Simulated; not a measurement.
## ZnCdS2, space group P3m1: a convergence test of the plane-wave cutoff, step by step

Computed with an electronic-structure code, Python API.

The script reads `POSCAR_zncds2`:
```text
ZnCdS2
1.0
   4.01080163    0.00000000    0.00000000
  -2.00540082    3.47345611    0.00000000
   0.00000000    0.00000000    6.63060100
Zn Cd S
1 1 2
Direct
   0.00000000    0.00000000    0.99976400
   0.33333333    0.66666667    0.50562500
   0.33333333    0.66666667    0.89201300
   0.00000000    0.00000000    0.35459800
```

Notebook, run cell by cell (the value of a cell's last expression is shown):

**Cell 1**
```python
import dft as az
from ase.io import read
import pandas as pd
```

**Cell 2**
```python
atoms = read("POSCAR_zncds2", format="vasp")
structure = az.Crystal.from_ase(atoms)
```

**Cell 3**
```python
structure.resolved().sites[-1]
```
Output:
```text
Site(symbol='S', position=(0.0, 0.0, 0.354598), moment=None, axis=None, held=None, saved=None)
```

**Cell 4**
```python
model = structure.calculation()
model = model.functional(az.Functional.PBESOL).kpoints(6, 6, 4)
model = model.occupations("Fixed").band_table()
```

**Cell 5**
```python
rows = []
for value in [250, 350, 450, 550, 650, 750]:
    report = model.basis(value).run(threads=1, pin="off").report
    rows.append((value, report["free_energy_ev"] / len(report["lattice"]["sites"]), report["n_iterations"], report["gap_by_band_count_ev"], report["n_pw"]))
```
Output:
```text
DeckWarning: basis.ecutwfc = 250 eV is below the records' recommended 420 eV, and the density's cutoff is lower with it unless basis.ecutrho_ratio is high enough to keep the records' density cutoff: compare with a run at a higher cutoff
DeckWarning: basis.ecutwfc = 350 eV is below the records' recommended 420 eV, and the density's cutoff is lower with it unless basis.ecutrho_ratio is high enough to keep the records' density cutoff: compare with a run at a higher cutoff
```

**Cell 6**
```python
table = pd.DataFrame(rows, columns=["cutoff (eV)", "F/atom (eV)", "iterations", "gap by band count (eV)", "plane waves"])
table.round(5)
```
Output:
```text
   cutoff (eV)  F/atom (eV)  iterations  gap by band count (eV)  plane waves
0          250  -3308.65769           8                 1.22836          809
1          350  -3309.36675           8                 1.18073         1353
2          450  -3309.37085           8                 1.18069         1973
3          550  -3309.37141           8                 1.18104         2743
4          650  -3309.37154           8                 1.18103         3429
5          750  -3309.37157           8                 1.18100         4271
```

**Cell 7**
```python
for row in rows[:-1]:
    shift = 1000 * (row[1] - rows[-1][1])
    print(f"{row[0]}: {shift:+.2f} meV/atom" + ("  (within 2 meV)" if abs(shift) < 2 else ""))
```
Output:
```text
250: +713.89 meV/atom
350: +4.82 meV/atom
450: +0.72 meV/atom  (within 2 meV)
550: +0.16 meV/atom  (within 2 meV)
650: +0.04 meV/atom  (within 2 meV)
```

From 450 eV on it stays within 2 meV an atom of the value at 750 eV; the first row (250 eV) is off by 713.9 meV and the last but one by 0.04 meV. The energy falls steadily, as expected when plane waves are added. The last run costs about 4.0 times the first.

Caveats:
- Semilocal gaps usually lie well under measured ones.
- The structure comes from a database of computed cells and needn't be a stable or known phase.
- Levels are Kohn-Sham eigenvalues on this mesh, without spin-orbit coupling.
- Warnings are shown shortened and without file and line.
- Shifts are counted from the last row, which is itself no proven limit.
- Run time: 40 s on 1 thread of Arm Neoverse V2 (shared host), peak memory 0.58 GiB.
